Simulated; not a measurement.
MgSe: the effect of functional

The system is MgSe.

```
Se Mg
1.0
     0.00000    2.72550    2.72550
     2.72550    0.00000    2.72550
     2.72550    2.72550    0.00000
Se Mg
1 1
Direct
  0.50000 0.50000 0.50000
  0.00000 0.00000 0.00000
```

Alike in all runs:

```yaml
Program: an electronic-structure code
Task: single point
Potentials_or_basis: all-electron PAW datasets made for the crystal
k_mesh: 6 × 6 × 6
Occupations: fermi-dirac, width 0.05 eV
Spin: no spin polarisation
```

| functional | cutoff | gap on the mesh (eV) | pressure (GPa) |
| --- | --- | --- | --- |
| PBEsol | 160 eV (chosen from the basis error) | ? | ? |
| HSE06 | 200 eV (chosen from the basis error) | 2.67 | 0.5 |
| PBE0 | 200 eV (chosen from the basis error) | 3.37 | 0.6 |

Task: What does the run with functional PBEsol give?

Result: gap on the mesh 1.77 eV; pressure 0.0 GPa.

A k mesh can miss the band edges.

The runs don't all hold the same shells in valence.

Time and hardware: 3 timed runs behind this (inputs of 2 atoms) took 1.1 to 66 s of wall time each, on 1 to 2 threads of AMD EPYC 7R43 (Zen 3) or Arm Neoverse V2. The hosts were shared with other jobs. The program was a development build.
